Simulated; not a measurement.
# Te2Rh: a trial structure relaxed, part 3 of 4

Aim: relax Te2Rh from this start, structure reported for this formula (Pa-3, No. 205), and see where it ends.

DFT PBE, scalar-relativistic, plane waves, PAW.

## 4. Relaxing cell and atoms

Input file input.yaml:

```yaml
crystal:
  lattice:
    - [6.5297591485, 0.0, 0.0]
    - [0.0, 6.5297591485, 0.0]
    - [0.0, 0.0, 6.5297591485]
  atoms:
    - { symbol: Te, position: [0.3683972351, 0.3683972351, 0.3683972351] }
    - { symbol: Te, position: [0.1316027649, 0.6316027649, 0.8683972351] }
    - { symbol: Te, position: [0.8683972351, 0.1316027649, 0.6316027649] }
    - { symbol: Te, position: [0.6316027649, 0.8683972351, 0.1316027649] }
    - { symbol: Te, position: [0.6316027649, 0.6316027649, 0.6316027649] }
    - { symbol: Te, position: [0.8683972351, 0.3683972351, 0.1316027649] }
    - { symbol: Te, position: [0.1316027649, 0.8683972351, 0.3683972351] }
    - { symbol: Te, position: [0.3683972351, 0.1316027649, 0.8683972351] }
    - { symbol: Rh, position: [0.0, 0.0, 0.0] }
    - { symbol: Rh, position: [0.5, 0.0, 0.5] }
    - { symbol: Rh, position: [0.5, 0.5, 0.0] }
    - { symbol: Rh, position: [0.0, 0.5, 0.5] }
basis:
  ecutwfc: 420
kpoints:
  mp_grid: { grid: [6, 6, 6] }
hamiltonian:
  xc: pbe
scf:
  occupations: { method: gaussian, width: 0.1 }
output:
  forces: true
  stress: true
  eigenvalues: true
relax:
  adjacent_minimum: "off"
  f_tol: 0.01
  max_steps: 80
  cell: { stress_tol: 0.05 }
```

Command:

```sh
$ dft run input.yaml --threads 1 --pin off --max-ram 2560MiB --backend cpu --events-out ev --progress --plain --runs-dir out
```

The program printed:

```text
Warning: RAYON_NUM_THREADS=1 ignored (pool sized by the plan → 1); use --threads N
Engine: dft, x86_64-unknown-linux-gnu
Pseudopotentials: kind: paw
Pseudopotential: Te, paw, valence charge 16, recommended cutoff 420 eV (normal), Te.paw
Pseudopotential: Rh, paw, valence charge 17, recommended cutoff 420 eV (normal), Rh.paw
Functional definition: PBE
  parameter kappa = 0.804
  parameter beta = 0.06672455060314922
  exchange = pbe_x(kappa = kappa, mu = beta*pi^2/3)
  correlation = pbe_c(beta = beta)
Crystal: 12 atoms, lattice volume = 278.414 Å³
Basis set: ecut = 420 eV, 5449 PW (Γ), exchange–correlation on 90×90×90 points (8 copies of the dense FFT grid, shifted against one another)
Bands: 118, of which v1, the nominal top of the filled ones, is band 98 counted from 1 (97 counted from 0)
Symmetry: 24 space group operations
Space group: Pa-3 (ITA 205), of the structure as read, at distance tolerance 6.5e-5 Å
k-points: 24 of 216
Non-local potential: Te, projectors of the file, l = 0: 2, l = 1: 2, l = 2: 2, l = 3: 2
Non-local potential: Rh, projectors of the file, l = 0: 3, l = 1: 2, l = 2: 2, l = 3: 1
PAW form: soft (Blöchl's): semilocal exchange-correlation on the pseudo side does not see the compensation charge
PAW one-centre angular grid: Te, 590 points (default); XC on 64 Gauss nodes
PAW one-centre angular grid: Rh, 590 points (default); XC on 64 Gauss nodes
Initial density: superposition of atomic densities (neutral atoms: chi_scale 0, normalization atom), corrected by the library's trained network
Initial wavefunctions: pseudopotential atomic-orbital guess
Functional: x = pbe(κ = 0.804, μ = 0.2195149727645171), c = pbe(β = 0.06672455060314922)
SCF iter   1: F=—  HF=-81455.917652 eV  |F-HF|=—  |Δ(HF+E_count)|=         —  Δρ=5.97e-3  dr2=2.86e-2  ethr=1.77e-3  ⟨swp⟩=6.1  Hψ=10329  notcnv=0  defer=63
preconditioner: auto → Kerker (q_TF=auto, 2.573 Å⁻¹)  [metal: Δε(μ)=0.016 eV  Ē_g=8.330 eV  σ=0.100 eV  W_gap=0.09  n_scr=80 (ndim 8)  ℏωp=20.4 eV  f_vac=0.000  D(μ)=7.67/eV (n_scr^D=56)]
SCF iter   2: F=—  HF=-81455.915572 eV  |F-HF|=—  |Δ(HF+E_count)|=   2.08e-3  Δρ=3.11e-3  dr2=8.63e-3  ethr=1.46e-5  ⟨swp⟩=2.0  Hψ=4269  notcnv=0  defer=81
SCF iter   3: F=—  HF=-81455.915129 eV  |F-HF|=—  |Δ(HF+E_count)|=   4.43e-4  Δρ=3.87e-4  dr2=3.98e-4  ethr=4.40e-6  ⟨swp⟩=2.2  Hψ=4697  notcnv=0  defer=81
SCF iter   4: F=—  HF=-81455.915147 eV  |F-HF|=—  |Δ(HF+E_count)|=   1.81e-5  Δρ=1.22e-4  dr2=4.09e-5  ethr=2.03e-7  ⟨swp⟩=2.2  Hψ=3631  notcnv=0  defer=81
SCF iter   5: F=—  HF=-81455.915021 eV  |F-HF|=—  |Δ(HF+E_count)|=   1.26e-4  Δρ=3.02e-5  dr2=2.37e-6  ethr=2.09e-8  ⟨swp⟩=2.0  Hψ=3576  notcnv=0  defer=81
SCF iter   6: F=—  HF=-81455.915022 eV  |F-HF|=—  |Δ(HF+E_count)|=   1.20e-6  Δρ=8.42e-6  dr2=1.24e-7  ethr=1.21e-9  ⟨swp⟩=2.0  Hψ=3619  notcnv=0  defer=81
SCF iter   7: F=-81455.915022 eV  HF=-81455.915022 eV  |F-HF|=1.60e-10  |Δ(HF+E_count)|=   7.29e-8  Δρ=2.33e-6  dr2=1.32e-8  ethr=5.10e-11  ⟨swp⟩=10.8  Hψ=12982  notcnv=0
SCF 1 converged in 7 iterations: F = -81455.915022 eV  dr2 = 1.32e-8
relax step   1: F+E_penalty+E_count = -81455.91502218 eV  Δ(F+E_penalty+E_count) = +0.000e0 eV  max|allowed force component| = 8.726e-3 eV/Å  Δτ_max = 0.0000 Å  P = -0.047 GPa  Ω = 278.414 Å³  (7 SCF iters, dr2 threshold 1.00e-7 eV, accepted)
Initial density: handed on by an earlier stage of this run
Initial wavefunctions: pseudopotential atomic-orbital guess (no wavefunctions were taken with the density)
iter 1 solved again at ethr=7.71e-8 eV; its pass at ethr=3.10e-3 eV (dr2=1.51e-4 eV) is discarded
SCF iter   1: F=—  HF=-81455.915148 eV  |F-HF|=—  |Δ(HF+E_count)|=         —  Δρ=2.39e-6  dr2=1.43e-8  ethr=7.71e-8  ⟨swp⟩=4.1  Hψ=18731  notcnv=0
eigensolver tolerance schedule: the retry pair's looser diagonalisation over-reported the residual by 10556.57 of it (diagonalisation noise at 0.36 of the residual, at the tolerance the schedule requests for it); recorded, not acted on — ethr = c·dr2/N_el stays at c = 1.0e-1
preconditioner: auto → Kerker (q_TF=auto, 2.573 Å⁻¹)  [metal: Δε(μ)=0.009 eV  Ē_g=8.331 eV  σ=0.100 eV  W_gap=0.05  n_scr=80 (ndim 8)  ℏωp=20.4 eV  f_vac=0.000  D(μ)=7.73/eV (n_scr^D=56)]
SCF iter   2: F=—  HF=-81455.915022 eV  |F-HF|=—  |Δ(HF+E_count)|=   1.26e-4  Δρ=1.43e-6  dr2=5.25e-9  ethr=7.30e-12  ⟨swp⟩=3.0  Hψ=7086  notcnv=0
SCF iter   3: F=—  HF=-81455.915022 eV  |F-HF|=—  |Δ(HF+E_count)|=   3.41e-9  Δρ=6.02e-7  dr2=1.16e-9  ethr=2.68e-12  ⟨swp⟩=2.2  Hψ=4122  notcnv=0
iter 4 did not close the SCF: its close was put off for the readings that it lacked (scf_convergence_deferred on its scf_iter line)
SCF iter   4: F=-81455.915022 eV  HF=-81455.915022 eV  |F-HF|=0.00e0  |Δ(HF+E_count)|=  7.86e-10  Δρ=1.19e-7  dr2=5.05e-11  ethr=1.00e-12  ⟨swp⟩=2.0  Hψ=3798  notcnv=0
iter 5 did not close the SCF: its close was put off for the readings that it lacked (scf_convergence_deferred on its scf_iter line)
SCF iter   5: F=-81455.915022 eV  HF=-81455.915022 eV  |F-HF|=2.91e-11  |Δ(HF+E_count)|=    0.00e0  Δρ=4.99e-8  dr2=8.69e-12  ethr=1.00e-12  ⟨swp⟩=1.0  Hψ=2832  notcnv=0
iter 6 did not close the SCF: its close was put off for the readings that it lacked (scf_convergence_deferred on its scf_iter line)
SCF iter   6: F=-81455.915022 eV  HF=-81455.915022 eV  |F-HF|=1.46e-11  |Δ(HF+E_count)|=  1.46e-11  Δρ=1.03e-8  dr2=1.59e-13  ethr=1.00e-12  ⟨swp⟩=1.0  Hψ=2832  notcnv=0
iter 7 did not close the SCF: its close was put off for the readings that it lacked (scf_convergence_deferred on its scf_iter line)
SCF iter   7: F=-81455.915022 eV  HF=-81455.915022 eV  |F-HF|=1.46e-11  |Δ(HF+E_count)|=    0.00e0  Δρ=3.08e-9  dr2=2.44e-14  ethr=1.00e-12  ⟨swp⟩=1.0  Hψ=2832  notcnv=0
SCF iter   8: F=-81455.915022 eV  HF=-81455.915022 eV  |F-HF|=0.00e0  |Δ(HF+E_count)|=  1.46e-11  Δρ=1.08e-9  dr2=2.80e-15  ethr=1.00e-12  ⟨swp⟩=2.6  Hψ=7260  notcnv=0
SCF 2 converged in 8 iterations: F = -81455.915022 eV  dr2 = 2.80e-15
relax step   2: F+E_penalty+E_count = -81455.91502219 eV  Δ(F+E_penalty+E_count) = -5.413e-9 eV  max|allowed force component| = 8.727e-3 eV/Å  Δτ_max = 0.0000 Å  P = -0.047 GPa  Ω = 278.414 Å³  stress off target by 4.69e-2 GPa  SCF on the basis re-selected at this cell (its energy is not comparable with the rows above)  (8 SCF iters)
basis re-selected at this cell: Δ(F+E_penalty+E_count) = -5.413e-9 eV, ΔP = +0.000 GPa vs the last step (what re-selecting the basis moved, of the pressure what is left beyond the Pulay correction that the steps carried, after the strain that the cell walked since its last selection, with what the two solves' SCF thresholds leave and, on support functions, any second-order correction that the steps lacked; it is no measure of the basis error at this ecutwfc). This SCF's stress stands 4.69e-2 GPa from its target on what of the cell is left free (relax.cell.stress_tol is 5.00e-2 GPa) and its largest allowed force component is 8.73e-3 eV/Å (relax.f_tol is 1.00e-2 eV/Å): within both
SCF converged after 8 iterations
Free energy (F): -81455.915022 eV
Harris-Foulkes:  -81455.915022 eV  (|F-HF|=0.00e0)
Internal energy: -81455.876380 eV  (E = F + TS)
E sigma→0 (E₀):  -81455.895701 eV
Entropy (-TS):   -0.038642 eV (-3.220 meV/atom)
Fermi energy:    13.988084 eV
--- Per-component energies (eV) ---
  E_band       = -2434.510633
  E_kinetic    = 3749.280514
  E_local      = -16794.375007  (includes V_loc(G=0)·N_el)
  E_nonlocal   = -1056.650210
  E_hartree    = 8877.596052
  E_xc         = -1884.613188
  E_vxc        = -1951.529879  (∫ρ·V_xc dr)
  E_paw        = -51654.422656  (= ΣΔE_a)
  E_vpaw       = -4136.430126  (= ΣTr[D̂ρ^β])
  E_aug_tail   = 0.001972  (compensation charges beyond the density's cutoff)
  E_ewald      = -22692.693857
  E_smearing   = -0.038642  (= −TS)
  E_closure    = 0.000000  (closes the sum)
  Σ components = -81455.915022   (vs F -81455.915022, Δ=0.00e0)
--- Forces (eV/Å), atoms counted from 1 ---
  atom   1  Te     0.00872705     0.00872705     0.00872705
  atom   2  Te    -0.00872705    -0.00872705     0.00872705
  atom   3  Te     0.00872705    -0.00872705    -0.00872705
  atom   4  Te    -0.00872705     0.00872705    -0.00872705
  atom   5  Te    -0.00872705    -0.00872705    -0.00872705
  atom   6  Te     0.00872705     0.00872705    -0.00872705
  atom   7  Te    -0.00872705     0.00872705     0.00872705
  atom   8  Te     0.00872705    -0.00872705     0.00872705
  atom   9  Rh     0.00000000    -0.00000000    -0.00000000
  atom  10  Rh     0.00000000    -0.00000000     0.00000000
  atom  11  Rh     0.00000000    -0.00000000    -0.00000000
  atom  12  Rh     0.00000000    -0.00000000     0.00000000
  max |Σ_I F_I| component: 1.04e-17 eV/Å
--- Stress (GPa, compression-positive) ---
       -0.046926      -0.000000       0.000000
       -0.000000      -0.046926       0.000000
        0.000000       0.000000      -0.046926
  P = ⅓ Tr σ = -0.0469 GPa (-0.469 kbar)
--- Band table (eV; the first three rows and the last of 24) ---
  k-point 0: bands = ["-64.5871", "-64.5871", "-64.5871", "-64.5871", "-32.5649", "-32.5649", "-32.5649", "-32.5644", "-32.5644", "-32.5644", "-32.5644", "-32.5644", "-32.4299", "-32.4299", "-32.4299", "-32.4299", "-23.7755", "-23.7755", "-23.7755", "-23.7710", "-23.7330", "-23.7330", "-23.7330", "-23.7266", "-23.7266", "-23.7254", "-23.7254", "-23.7254", "-23.7134", "-23.7134", "-23.7121", "-23.7121", "-23.7121", "-23.7111", "-23.7078", "-23.7078", "-23.7078", "-23.7052", "-23.7052", "-23.7052", "-23.6709", "-23.6709", "-23.6709", "-23.6670", "-23.6670", "-23.6670", "-23.6649", "-23.6649", "-23.6649", "-23.6649", "-23.6649", "-23.6627", "-23.6627", "-23.6612", "-23.6612", "-23.6612", "-0.0701", "1.7455", "1.7455", "1.7455", "2.5650", "2.5650", "2.5650", "3.7267", "7.8536", "7.8536", "7.8536", "8.8804", "8.8804", "8.8804", "9.0607", "9.0607", "9.0607", "9.6707", "9.6707", "9.7289", "9.7289", "9.8769", "9.8769", "9.8769", "10.9778", "11.3638", "11.3638", "11.3638", "11.5181", "11.5181", "11.6495", "11.6495", "11.6495", "11.9730", "12.1769", "12.1769", "12.1769", "12.2362", "12.2362", "12.2362", "12.9556", "13.5060", "13.5060", "13.5060", "15.5643", "15.5643", "15.5643", "15.9619", "15.9619", "15.9619", "16.8776", "16.8776", "18.8925", "19.0502", "19.0502", "19.0502", "20.0202", "20.0202", "20.0202", "20.8833", "20.9979", "20.9979"]
  k-point 1: bands = ["-64.5871", "-64.5871", "-64.5871", "-64.5871", "-32.5649", "-32.5649", "-32.5649", "-32.5645", "-32.5644", "-32.5644", "-32.5644", "-32.5644", "-32.4299", "-32.4299", "-32.4299", "-32.4299", "-23.7754", "-23.7754", "-23.7751", "-23.7712", "-23.7328", "-23.7327", "-23.7327", "-23.7272", "-23.7266", "-23.7259", "-23.7259", "-23.7256", "-23.7132", "-23.7128", "-23.7121", "-23.7118", "-23.7118", "-23.7111", "-23.7084", "-23.7079", "-23.7076", "-23.7056", "-23.7053", "-23.7050", "-23.6705", "-23.6705", "-23.6704", "-23.6672", "-23.6671", "-23.6667", "-23.6659", "-23.6651", "-23.6648", "-23.6647", "-23.6643", "-23.6631", "-23.6624", "-23.6615", "-23.6615", "-23.6612", "0.0122", "1.5290", "1.7666", "1.7740", "2.5856", "2.6004", "2.6318", "3.5985", "7.8198", "7.9192", "8.0114", "8.5109", "8.8031", "8.8661", "8.9398", "9.0226", "9.2343", "9.4770", "9.6399", "9.6729", "9.7841", "10.0615", "10.3058", "10.3909", "10.7878", "11.2031", "11.2166", "11.3979", "11.4509", "11.5439", "11.5491", "11.6475", "11.6966", "11.8178", "11.9866", "12.1335", "12.2184", "12.2692", "12.5038", "12.6368", "13.1239", "13.5237", "13.5867", "13.6660", "15.1878", "15.4333", "15.5873", "15.9714", "15.9749", "16.0230", "16.2289", "16.8456", "18.8009", "18.9329", "19.1795", "19.5047", "19.7460", "19.9596", "20.1731", "20.3081", "20.3275", "20.6238"]
  k-point 2: bands = ["-64.5871", "-64.5871", "-64.5871", "-64.5871", "-32.5648", "-32.5648", "-32.5648", "-32.5646", "-32.5645", "-32.5645", "-32.5644", "-32.5644", "-32.4299", "-32.4299", "-32.4299", "-32.4299", "-23.7752", "-23.7751", "-23.7740", "-23.7718", "-23.7321", "-23.7320", "-23.7319", "-23.7287", "-23.7271", "-23.7270", "-23.7266", "-23.7260", "-23.7128", "-23.7122", "-23.7116", "-23.7116", "-23.7115", "-23.7106", "-23.7094", "-23.7084", "-23.7073", "-23.7064", "-23.7053", "-23.7049", "-23.6697", "-23.6697", "-23.6693", "-23.6675", "-23.6672", "-23.6671", "-23.6659", "-23.6656", "-23.6646", "-23.6644", "-23.6642", "-23.6639", "-23.6623", "-23.6622", "-23.6619", "-23.6613", "0.2523", "1.0855", "1.8141", "1.8284", "2.6367", "2.6959", "2.7249", "3.2948", "7.7234", "7.9492", "8.1873", "8.1902", "8.6625", "8.7450", "9.0930", "9.2557", "9.3551", "9.4324", "9.5391", "9.6129", "10.0340", "10.3867", "10.5616", "10.6307", "10.8462", "10.9040", "11.1223", "11.1666", "11.4530", "11.4553", "11.6184", "11.6440", "11.8126", "11.8423", "11.9638", "12.1132", "12.2395", "12.3284", "12.5543", "12.6437", "13.5190", "13.6622", "13.8387", "14.1634", "14.9275", "15.2069", "15.2718", "15.6047", "15.7637", "15.8636", "16.1990", "16.6940", "18.4851", "18.6324", "18.7738", "19.1457", "19.5195", "19.5927", "20.1794", "20.3392", "20.3660", "20.7495"]
  k-point 23: bands = ["-64.5871", "-64.5871", "-64.5871", "-64.5871", "-32.5648", "-32.5648", "-32.5648", "-32.5648", "-32.5644", "-32.5644", "-32.5644", "-32.5644", "-32.4299", "-32.4299", "-32.4299", "-32.4299", "-23.7725", "-23.7725", "-23.7725", "-23.7725", "-23.7330", "-23.7330", "-23.7330", "-23.7330", "-23.7262", "-23.7262", "-23.7262", "-23.7262", "-23.7115", "-23.7115", "-23.7115", "-23.7115", "-23.7088", "-23.7088", "-23.7088", "-23.7088", "-23.7083", "-23.7083", "-23.7083", "-23.7083", "-23.6682", "-23.6682", "-23.6682", "-23.6682", "-23.6654", "-23.6654", "-23.6654", "-23.6654", "-23.6642", "-23.6642", "-23.6642", "-23.6642", "-23.6635", "-23.6635", "-23.6635", "-23.6635", "1.4863", "1.4863", "1.4863", "1.4863", "2.3120", "2.3120", "2.3120", "2.3120", "8.0718", "8.0718", "8.0718", "8.0718", "9.2943", "9.2943", "9.2943", "9.2943", "9.7165", "9.7165", "9.7165", "9.7165", "11.0796", "11.0796", "11.0796", "11.0796", "11.2552", "11.2552", "11.2552", "11.2552", "11.3996", "11.3996", "11.3996", "11.3996", "11.6687", "11.6687", "11.6687", "11.6687", "12.0106", "12.0106", "12.0106", "12.0106", "13.4900", "13.4900", "13.4900", "13.4900", "15.2860", "15.2860", "15.2860", "15.2860", "15.6605", "15.6605", "15.6605", "15.6605", "19.3674", "19.3674", "19.3674", "19.3674", "19.4500", "19.4500", "19.4500", "19.4500", "20.6361", "20.6361"]
--- Relaxed structure (1 steps of the walk, 1 accepted, 1 SCFs on fresh bases) ---
  F+E_penalty+E_count = -81455.91502219 eV   max|allowed force component| = 8.727e-3 eV/Å   (the final SCF, on the basis selected at the relaxed cell)
  cell:  # Å, volume = 278.4143 Å³
    - [6.5297591485, 0.0, 0.0]
    - [0.0, 6.5297591485, 0.0]
    - [0.0, 0.0, 6.5297591485]
  atoms:
    - { symbol: Te, position: [0.36839723509999994, 0.36839723509999994, 0.36839723509999994] }
    - { symbol: Te, position: [0.1316027649, 0.6316027649, 0.8683972350999999] }
    - { symbol: Te, position: [0.8683972350999999, 0.1316027649, 0.6316027649] }
    - { symbol: Te, position: [0.6316027649, 0.8683972350999999, 0.1316027649] }
    - { symbol: Te, position: [0.6316027649, 0.6316027649, 0.6316027649] }
    - { symbol: Te, position: [0.8683972350999999, 0.36839723509999994, 0.1316027649] }
    - { symbol: Te, position: [0.1316027649, 0.8683972350999999, 0.36839723509999994] }
    - { symbol: Te, position: [0.36839723509999994, 0.1316027649, 0.8683972350999999] }
    - { symbol: Rh, position: [0.0, 0.0, 0.0] }
    - { symbol: Rh, position: [0.49999999999999994, 0.0, 0.49999999999999994] }
    - { symbol: Rh, position: [0.49999999999999994, 0.49999999999999994, 0.0] }
    - { symbol: Rh, position: [0.0, 0.49999999999999994, 0.49999999999999994] }
```

Wall time 97 s (1 thread of Intel Xeon Platinum 8488C (Sapphire Rapids), shared host); peak memory 0.9 GiB.

Relaxation path:

```csv
step,energy from step 1 (eV/cell),largest force component (eV/Å),pressure (GPa),volume (Å³)
1,0.0000,0.0087,-0.05,278.41
2,0.0000,0.0087,-0.05,278.41
```

Step 1 is the start. Step 2 repeats the geometry before it on a plane-wave basis chosen anew for that cell, so its energy need not be comparable with the rows above.

|  | before | after | change |
| --- | --- | --- | --- |
| a (Å) | 6.530 | 6.530 | 0.0 % |
| b (Å) | 6.530 | 6.530 | 0.0 % |
| c (Å) | 6.530 | 6.530 | 0.0 % |
| volume (Å³/atom) | 23.20 | 23.20 | 0.0 % |
| shortest distance (Å) | 2.695 | 2.695 | 0.0 % |
| space group (0.01 Å) | Pa-3 | Pa-3 | same |

The run keeps the 24 symmetry operations of the start, so it could not have lowered the symmetry.

(Continued in part 4 of 4.)
